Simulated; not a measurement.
## Property card for Li7NbO6

Method: DFT PBEsol, scalar-relativistic, plane waves, PAW.

Cutoff 420 eV; k points 6×6×6 on the computed 14-atom cell (Γ-centred); Gaussian smearing, width 0.02 eV; no spin polarisation.

The structure is relaxed at this level of theory with its symmetry kept. Whether it is the stable form of this composition wasn't checked.

```cif
data_structure
_symmetry_space_group_name_H-M 'P 1'
_symmetry_Int_Tables_number 1
_cell_length_a 5.7997
_cell_length_b 5.7997
_cell_length_c 5.7997
_cell_angle_alpha 56.846
_cell_angle_beta 56.846
_cell_angle_gamma 56.846
_cell_volume 127.91
loop_
_atom_site_label
_atom_site_type_symbol
_atom_site_fract_x
_atom_site_fract_y
_atom_site_fract_z
_atom_site_occupancy
Li1 Li 0.49621 0.72574 0.12158 1
Li2 Li 0.23262 0.93115 0.49015 1
Li3 Li 0.93115 0.49015 0.23262 1
Li4 Li 0.65319 0.65319 0.65319 1
Li5 Li 0.12158 0.49621 0.72574 1
Li6 Li 0.72574 0.12158 0.49621 1
Li7 Li 0.49015 0.23262 0.93115 1
Nb1 Nb 0.00079 0.00079 0.00079 1
O1 O 0.64038 0.88349 0.23188 1
O2 O 0.07096 0.79665 0.37613 1
O3 O 0.79665 0.37613 0.07096 1
O4 O 0.23188 0.64038 0.88349 1
O5 O 0.88349 0.23188 0.64038 1
O6 O 0.37613 0.07096 0.79665 1
```

(1) Formation energy from the elements' standard states (uncorrected)?

(2) Kohn–Sham band gap?

(3) Löwdin character of the top 1 eV of the valence band?

(4) Löwdin character of the lowest 1 eV of the conduction band?

(5) Electron masses at the edge by Cartesian direction of the computed cell, whose vectors are (2.761, 1.594, 4.845), (-2.761, 1.594, 4.845), (0.000, -3.188, 4.845) Å (m_e; degenerate bands sorted by energy; no spin-orbit coupling)?

(6) Hole masses at the edge by Cartesian direction of the computed cell, whose vectors are (2.761, 1.594, 4.845), (-2.761, 1.594, 4.845), (0.000, -3.188, 4.845) Å (m_e; degenerate bands sorted by energy; no spin-orbit coupling)?

(7) Bulk modulus?

(8) Its pressure derivative?

(9) Electronic dielectric constant xx, yy, zz of the computed cell, whose vectors are (2.761, 1.594, 4.845), (-2.761, 1.594, 4.845), (0.000, -3.188, 4.845) Å (independent particles)?

Answers

(1) -2.190 eV/atom.

(2) 3.82 eV, indirect from Γ to L.

(3) O 2p 96 %.

(4) Nb 4d 66 %, O 2p 25 %.

(5) x: 4.0; y: 1.5; z: 3.2.

(6) x: 3.4; y: 3.5; z: 0.52.

(7) 97 GPa.

(8) 4.5.

(9) 4.1, 4.1, 4.3.

Cost: 12 runs of about 59 core-minutes in all, on AMD EPYC 7R43 (Zen 3) (shared hosts).